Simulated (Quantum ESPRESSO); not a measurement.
# ZrS2 in Quantum ESPRESSO: notebook, part 2 of 2

Quantum ESPRESSO 7.5. Earlier steps stand in the parts before.

## (3) Work function, PBE

pw.in reads:

```
&CONTROL
  calculation = 'scf'
  prefix = 'pwscf'
  outdir = './tmp'
  pseudo_dir = './pseudo'
  tprnfor = .true.
  disk_io = 'low'
/
&SYSTEM
  ibrav = 0
  celldm(1) = 8
  nat = 6
  ntyp = 2
  ecutwfc = 66
  nbnd = 33
  occupations = 'smearing'
  smearing = 'fd'
  degauss = 0.00367493
/
&ELECTRONS
  conv_thr = 6d-09
  electron_maxstep = 150
  mixing_beta = 0.3
  mixing_mode = 'local-TF'
/
ATOMIC_SPECIES
S     32.0600 S_ONCV_PBE-1.2.upf
Zr    91.2240 Zr_ONCV_PBE-1.2.upf
CELL_PARAMETERS alat
  0.8574630024087  -0.0000000000000   0.0000000000000
 -0.4287315012192   0.7425847428998   0.0000000000000
  0.0000000000000   0.0000000000000   5.6138188470564
ATOMIC_POSITIONS crystal
S      0.6666666667    0.3333333334    0.3155816549
Zr     0.0000000000    0.0000000000    0.3769231546
S      0.3333333333    0.6666666666    0.4382646543
S      0.6666666667    0.3333333334    0.5617353457
Zr     0.0000000000    0.0000000000    0.6230768454
S      0.3333333333    0.6666666666    0.6844183451
K_POINTS automatic
8 8 1 0 0 0
```

pp_density.in reads:

```
&INPUTPP
  prefix = 'pwscf'
  outdir = './tmp'
  filplot = 'density.dat'
  plot_num = 0
/
&PLOT
  nfile = 1
  filepp(1) = 'density.dat'
  iflag = 3
  output_format = 6
  fileout = 'density.cube'
/
```

pp_potential.in reads:

```
&INPUTPP
  prefix = 'pwscf'
  outdir = './tmp'
  filplot = 'potential.dat'
  plot_num = 11
/
&PLOT
  nfile = 1
  filepp(1) = 'potential.dat'
  iflag = 3
  output_format = 6
  fileout = 'potential.cube'
/
```

pp_elf.in reads:

```
&INPUTPP
  prefix = 'pwscf'
  outdir = './tmp'
  filplot = 'elf.dat'
  plot_num = 8
/
&PLOT
  nfile = 1
  filepp(1) = 'elf.dat'
  iflag = 3
  output_format = 6
  fileout = 'elf.cube'
/
```

Potentials or basis: SG15 PBE 1.2.

Started as:

```
$ OMP_NUM_THREADS=1 mpirun -n 2 pw.x -nk 2 -in pw.in > pw.out
$ OMP_NUM_THREADS=1 mpirun -n 1 pp.x -in pp_density.in > pp_density.out
$ OMP_NUM_THREADS=1 mpirun -n 1 pp.x -in pp_potential.in > pp_potential.out
$ OMP_NUM_THREADS=1 mpirun -n 1 pp.x -in pp_elf.in > pp_elf.out
```

pw.out:

```text
This program is part of the open-source Quantum ESPRESSO suite
     for quantum simulation of materials; please cite
[... 13 lines left out ...]
     --------------------
     sticks:   dense  smooth     PW     G-vecs:    dense   smooth      PW
     Sum         847     847    253               132659   132659   20417

     Using Slab Decomposition

     bravais-lattice index     =            0
     lattice parameter (alat)  =       8.0000  a.u.
     unit-cell volume          =    1830.1630 (a.u.)^3
     number of atoms/cell      =            6
     number of atomic types    =            2
     number of electrons       =        48.00
     number of Kohn-Sham states=           33
     kinetic-energy cutoff     =      66.0000  Ry
     charge density cutoff     =     264.0000  Ry
     scf convergence threshold =      6.0E-09
     mixing beta               =       0.3000
     number of iterations used =            8  local-TF  mixing
     Exchange-correlation= PBE
                           (   1   4   3   4   0   0   0)

     celldm(1)=   8.000000  celldm(2)=   0.000000  celldm(3)=   0.000000
     celldm(4)=   0.000000  celldm(5)=   0.000000  celldm(6)=   0.000000

     crystal axes: (cart. coord. in units of alat)
               a(1) = (   0.857463  -0.000000   0.000000 )
               a(2) = (  -0.428732   0.742585   0.000000 )
               a(3) = (   0.000000   0.000000   5.613819 )

     reciprocal axes: (cart. coord. in units 2 pi/alat)
               b(1) = (  1.166231  0.673324 -0.000000 )
               b(2) = (  0.000000  1.346648 -0.000000 )
               b(3) = ( -0.000000 -0.000000  0.178132 )

     PseudoPot. # 1 for S  read from file:
     S_ONCV_PBE-1.2.upf
     Pseudo is Norm-conserving, Zval =  6.0
     Generated using ONCVPSP code by D. R. Hamann
     Using radial grid of  602 points,  4 beta functions with:
                l(1) =   0
                l(2) =   0
                l(3) =   1
                l(4) =   1

     PseudoPot. # 2 for Zr read from file:
     Zr_ONCV_PBE-1.2.upf
     Pseudo is Norm-conserving, Zval = 12.0
     Generated using ONCVPSP code by D. R. Hamann
     Using radial grid of  602 points,  6 beta functions with:
                l(1) =   0
                l(2) =   0
                l(3) =   1
                l(4) =   1
                l(5) =   2
                l(6) =   2

     atomic species   valence    mass     pseudopotential
     S                 6.00    32.06000     S ( 1.00)
     Zr               12.00    91.22400     Zr( 1.00)

     12 Sym. Ops., with inversion, found

   Cartesian axes

     site n.     atom                  positions (alat units)
         1        S      tau(   1) = (   0.4287315   0.2475282   1.7716182  )
         2        Zr     tau(   2) = (   0.0000000   0.0000000   2.1159783  )
         3        S      tau(   3) = (  -0.0000000   0.4950565   2.4603384  )
         4        S      tau(   4) = (   0.4287315   0.2475282   3.1534805  )
         5        Zr     tau(   5) = (   0.0000000   0.0000000   3.4978405  )
         6        S      tau(   6) = (  -0.0000000   0.4950565   3.8422006  )

     number of k points=    10  Fermi-Dirac smearing, width (Ry)=  0.0037
                       cart. coord. in units 2pi/alat
        k(    1) = (   0.0000000   0.0000000   0.0000000), wk =   0.0312500
        k(    2) = (   0.0000000   0.1683310   0.0000000), wk =   0.1875000
        k(    3) = (   0.0000000   0.3366619   0.0000000), wk =   0.1875000
        k(    4) = (   0.0000000   0.5049929   0.0000000), wk =   0.1875000
        k(    5) = (   0.0000000  -0.6733238   0.0000000), wk =   0.0937500
        k(    6) = (   0.1457789   0.2524964   0.0000000), wk =   0.1875000
        k(    7) = (   0.1457789   0.4208274   0.0000000), wk =   0.3750000
        k(    8) = (   0.1457789   0.5891583   0.0000000), wk =   0.3750000
        k(    9) = (   0.2915578   0.5049929   0.0000000), wk =   0.1875000
        k(   10) = (   0.2915578   0.6733238   0.0000000), wk =   0.1875000

     Dense  grid:   132659 G-vectors     FFT dimensions: (  36,  36, 240)

     Initial potential from superposition of free atoms

     starting charge      47.6533, renormalised to      48.0000

     negative rho (up, down):  5.824E-04 0.000E+00
     Starting wfcs are random

     Self-consistent Calculation

     iteration #  1     ecut=    66.00 Ry     beta= 0.30
     Davidson diagonalization with overlap
     ethr =  1.00E-02,  avg # of iterations = 12.4

     negative rho (up, down):  9.070E-05 0.000E+00

     total energy              =    -272.24878864 Ry
     estimated scf accuracy    <       0.51703859 Ry

     iteration #  2     ecut=    66.00 Ry     beta= 0.30
     Davidson diagonalization with overlap
     ethr =  1.08E-03,  avg # of iterations =  2.7

     negative rho (up, down):  1.636E-08 0.000E+00

     total energy              =    -272.17858551 Ry
     estimated scf accuracy    <       0.26477252 Ry
[... 75 lines left out ...]
     iteration # 13     ecut=    66.00 Ry     beta= 0.30
     Davidson diagonalization with overlap
     ethr =  1.94E-10,  avg # of iterations =  2.9

     negative rho (up, down):  4.535E-08 0.000E+00

     total energy              =    -272.24366044 Ry
     estimated scf accuracy    <       0.00000010 Ry

     iteration # 14     ecut=    66.00 Ry     beta= 0.30
     Davidson diagonalization with overlap
     ethr =  1.94E-10,  avg # of iterations =  2.1

     End of self-consistent calculation

          k = 0.0000 0.0000 0.0000 ( 16575 PWs)   bands (ev):

   -48.5194 -48.5194 -26.6019 -26.6016 -26.4355 -26.4355 -26.4355 -26.4355
   -12.2947 -12.1383 -11.1380 -10.9227  -3.8602  -3.2693  -2.3480  -2.3480
    -2.3253  -2.3253  -1.0032  -0.0667   0.2650   0.2650   0.3425   0.3425
     1.9902   1.9902   2.0097   2.0097   2.8148   3.0487   5.4650   5.4650
     5.6756

          k = 0.0000 0.1683 0.0000 ( 16515 PWs)   bands (ev):

   -48.5162 -48.5162 -26.5924 -26.5921 -26.4793 -26.4793 -26.4448 -26.4448
   -12.1313 -11.9769 -11.1490 -10.9549  -3.6660  -3.1137  -2.7082  -2.5314
    -2.2615  -2.2280  -0.6927  -0.6609  -0.4806  -0.1417  -0.0453   0.1054
     2.0463   2.0694   2.4896   2.5022   3.0178   3.3074   4.9804   5.0697
     5.3713

          k = 0.0000 0.3367 0.0000 ( 16549 PWs)   bands (ev):

   -48.5085 -48.5085 -26.5856 -26.5855 -26.5668 -26.5666 -26.4673 -26.4673
   -11.7275 -11.5848 -11.1574 -11.0162  -3.3882  -3.0064  -2.8579  -2.5915
    -2.1232  -2.1014  -2.0639  -1.8669  -0.6161  -0.5038  -0.3550  -0.0331
     1.7621   1.8125   3.1819   3.2162   3.4570   3.6998   4.9082   5.2395
     5.4072

          k = 0.0000 0.5050 0.0000 ( 16570 PWs)   bands (ev):

   -48.5007 -48.5007 -26.6854 -26.6853 -26.5450 -26.5448 -26.4896 -26.4896
   -11.4226 -11.3270 -11.0027 -10.9097  -3.7319  -3.5914  -2.9735  -2.6098
    -2.1478  -2.1404  -2.0582  -1.7954  -0.9765  -0.7278  -0.5941  -0.4816
     1.4596   1.5561   3.6166   3.6503   3.8850   4.0052   5.6855   5.8582
     5.9421

          k = 0.0000-0.6733 0.0000 ( 16580 PWs)   bands (ev):

   -48.4975 -48.4975 -26.7267 -26.7266 -26.5353 -26.5351 -26.4989 -26.4988
   -11.3814 -11.3260 -10.8154 -10.7542  -4.0918  -4.0308  -2.7351  -2.4084
    -2.1921  -2.1031  -2.0453  -1.9457  -1.1741  -0.7018  -0.6207  -0.5534
     1.3419   1.4483   3.7969   3.8020   4.1376   4.1432   5.8359   6.1155
     6.3137

          k = 0.1458 0.2525 0.0000 ( 16525 PWs)   bands (ev):

   -48.5107 -48.5107 -26.5762 -26.5759 -26.5481 -26.5481 -26.4656 -26.4656
   -11.8423 -11.6942 -11.1635 -11.0071  -3.3786  -2.9544  -2.9138  -2.6029
    -2.2435  -2.2282  -1.4758  -1.3714  -0.8077  -0.7703  -0.2473   0.0643
     2.3406   2.4077   2.4901   2.5664   3.4932   3.7171   4.9277   5.1374
     5.1974

          k = 0.1458 0.4208 0.0000 ( 16570 PWs)   bands (ev):

   -48.5030 -48.5030 -26.6400 -26.6400 -26.5529 -26.5527 -26.4986 -26.4986
   -11.4397 -11.3132 -11.1341 -11.0366  -3.3484  -3.1035  -2.9843  -2.7522
    -2.4383  -2.0927  -1.9495  -1.7464  -1.2587  -1.1329  -0.5358  -0.3150
     2.0510   2.1700   3.0001   3.1477   3.9597   4.0030   5.0092   5.2026
     5.6771
[... 11 lines left out ...]
   -48.4975 -48.4975 -26.6703 -26.6702 -26.5585 -26.5584 -26.5344 -26.5343
   -11.1771 -11.0808 -11.0473 -11.0125  -3.3567  -3.3336  -3.1081  -2.8866
    -2.2669  -2.0786  -1.9024  -1.8005  -1.7841  -1.5586  -0.8473  -0.8164
     2.5651   2.5929   2.9655   3.2114   3.9284   3.9514   5.0979   5.2523
     6.3862

          k = 0.2916 0.6733 0.0000 ( 16591 PWs)   bands (ev):

   -48.4952 -48.4952 -26.6718 -26.6718 -26.5918 -26.5917 -26.5292 -26.5290
   -11.1225 -11.0900 -10.9290 -10.9109  -3.4048  -3.3966  -3.0383  -2.9599
    -2.4607  -2.3586  -1.7415  -1.7018  -1.6806  -1.5734  -1.1261  -1.0958
     2.5412   2.6095   3.4698   3.5705   3.6115   3.6812   5.3744   5.5386
     6.0051

     the Fermi energy is     0.8304 ev

!    total energy              =    -272.24366046 Ry
     estimated scf accuracy    <          3.6E-09 Ry
     smearing contrib. (-TS)   =      -0.00000038 Ry
     internal energy E=F+TS    =    -272.24366007 Ry

     The total energy is F=E-TS. E is the sum of the following terms:
     one-electron contribution =   -1655.45963728 Ry
     hartree contribution      =     831.00985890 Ry
     xc contribution           =     -41.74235985 Ry
     ewald contribution        =     593.94847815 Ry

     convergence has been achieved in  14 iterations

     Forces acting on atoms (cartesian axes, Ry/au):

     atom    1 type  1   force =    -0.00000000    0.00000000   -0.00798895
     atom    2 type  2   force =    -0.00000000   -0.00000000   -0.00161447
     atom    3 type  1   force =    -0.00000000    0.00000000    0.00404460
     atom    4 type  1   force =     0.00000000   -0.00000000   -0.00404460
     atom    5 type  2   force =     0.00000000    0.00000000    0.00161447
     atom    6 type  1   force =     0.00000000   -0.00000000    0.00798895

     Total force =     0.012868     Total SCF correction =     0.000112

=------------------------------------------------------------------------------=
   JOB DONE.
=------------------------------------------------------------------------------=
```

Wall time 86 s (2 MPI ranks of Intel Xeon 6975P-C (Granite Rapids), shared host); peak memory 0.54 GiB.

Results:

```yaml
Free_energy: -3704.0637 eV
Largest_force: 0.205 eV/Å
Band_gap_on_the_k_mesh: 1.00 eV, indirect (least direct gap 1.65 eV)
Ionisation_potential_of_the_upper_face: 6.36 eV
Electron_affinity_of_the_upper_face: 5.36 eV
```

Forces on the atoms (eV/Å):
```
S    0.000  0.000 -0.205
Zr   0.000  0.000 -0.042
S    0.000  0.000  0.104
S    0.000  0.000 -0.104
Zr   0.000  0.000  0.042
S    0.000  0.000  0.205
```

Caveat: ionisation potential and electron affinity come from Kohn-Sham levels, which understate the gap.
